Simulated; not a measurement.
```yaml
crystal:
  lattice:
    - [5.9547177528, -1.6843272835, 0.0]
    - [5.9547177528, 1.6843272835, 0.0]
    - [-2.2665652379, 0.0, 5.3113172721]
  atoms:
    - { symbol: Gd, position: [0.39147, 0.39147, 0.18063], spin: 7.0 }
    - { symbol: Gd, position: [0.60853, 0.60853, 0.81937], spin: 7.0 }
    - { symbol: Mo, position: [0.15766, 0.15766, 0.3259] }
    - { symbol: Mo, position: [0.84234, 0.84234, 0.6741] }
    - { symbol: C, position: [0.2512, 0.2512, 0.732] }
    - { symbol: C, position: [0.7488, 0.7488, 0.268] }
    - { symbol: C, position: [0.0, 0.0, 0.0] }
basis:
  ecutwfc: 420
  ecutrho_ratio: 4
kpoints:
  mp_grid: { grid: [4, 4, 3] }
hamiltonian:
  xc: pbe
  hubbard: { sites: [{ species: Gd, l: f, u_eff: 6.0 }] }
scf:
  occupations: { method: gaussian, width: 0.05 }
output:
  forces: true
  stress: true
  eigenvalues: true
  populations: true
  hubbard: { sites: [{ species: Gd, l: f }] }
magnetization:
  spin_polarized: true
```

Task: What does this input ask for?

Result: It asks for a single-point calculation of Gd2Mo2C3 with PBE+U (U_eff = 6 eV on Gd 4f) (scalar-relativistic), a cutoff of 420 eV (density cutoff 4 times that), a Γ-centred 4×4×3 mesh and Gaussian smearing of 0.05 eV, with collinear spin, starting moments 7.00, 7.00, 0.00, 0.00, 0.00, 0.00, 0.00 μB on the atoms in order. Forces, stress and eigenvalues are wanted, and also Löwdin populations, the open shells' occupation matrices.

Task: How large is the problem?

Result: 76 valence electrons, 2089 plane waves at Γ, 4 symmetry operations and 17 irreducible k-points; it took 12 SCF iterations in all.

Launched as:
```sh
dft run input.yaml --threads 4 --pin off --max-ram 8192MiB --backend cpu --events-out ev --progress --plain --runs-dir out
```

Task: About how long does the run take on 4 threads of Arm Neoverse V1, with other jobs on the host, and how much memory does it need?

Result: About 9.7 s, with a peak of 0.72 GiB.

The chain of runs began from a measured cell (COD), expanded in volume.
